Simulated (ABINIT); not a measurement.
Wanted: the native input for an ABINIT 10.8.3 (patched build) run.

* Task: equation of state
* Functional: PBEsol
* Potentials or basis: JTH PAW PBE v2.0
* Cutoff: 653 eV
* k mesh: 9 × 9 × 9
* Occupations: fermi-dirac, width 0.05 eV
* Spin: no spin polarisation
* Fine-grid cutoff: 1251.72 eV

The system is ZrS.

```
Zr S
1.0
     0.00000    2.62500    2.62500
     2.62500    0.00000    2.62500
     2.62500    2.62500    0.00000
Zr S
1 1
Direct
  0.00000 0.00000 0.00000
  0.50000 0.50000 0.50000
```

One way to write it, as run:

run.abi

```
# Datasets: one volume each
ndtset 7
getwfk -1
scalecart1 3*0.9795861087
scalecart2 3*0.9864848297
scalecart3 3*0.9932883884
scalecart4 3*1.0000000000
scalecart5 3*1.0066227096
scalecart6 3*1.0131594038
scalecart7 3*1.0196128224

# Pseudopotentials
pp_dirpath "./"
pseudos "Zr.GGA_PBE-JTH.xml, S.GGA_PBE-JTH.xml"

# Structure
acell 3*1.0 Angstrom
rprim
     0.0000000000     2.6250000000     2.6250000000
     2.6250000000     0.0000000000     2.6250000000
     2.6250000000     2.6250000000     0.0000000000
ntypat 2
znucl 40 16
natom 2
typat 1 2
xred
     0.0000000000     0.0000000000     0.0000000000
     0.5000000000     0.5000000000     0.5000000000

# Plane-wave basis
ecut 24.0
pawecutdg 46.0
pawxcdev 0

# k points
kptopt 1
ngkpt 9 9 9
nshiftk 1
shiftk 0.0 0.0 0.0

# Exchange and correlation
ixc -116133

# Bands and occupations
nband 13
occopt 3
tsmear 0.05 eV

# SCF cycle
nstep 100
tolvrs 1.0e-9

# Output
iomode 3
prtwf 1
prtden 0
prteig 0
prtebands 0
enunit 2
```

Potentials or basis: JTH PAW PBE v2.0.

Run with:

```bash
$ abinit run.abi > log 2>&1
```

Results of the run:

- Equilibrium volume: 17.23 Å³/atom
- Bulk modulus: 149 GPa
- Pressure derivative of the bulk modulus: 4.5

Caveat: pressures at fixed basis lie under the slope of the energies; the PAW data sets were made with another functional, which shifts forces and pressure a little.

Run time: 2.1 min on 1 thread of Arm Neoverse V2, with other jobs on the host, peak memory 0.16 GiB.
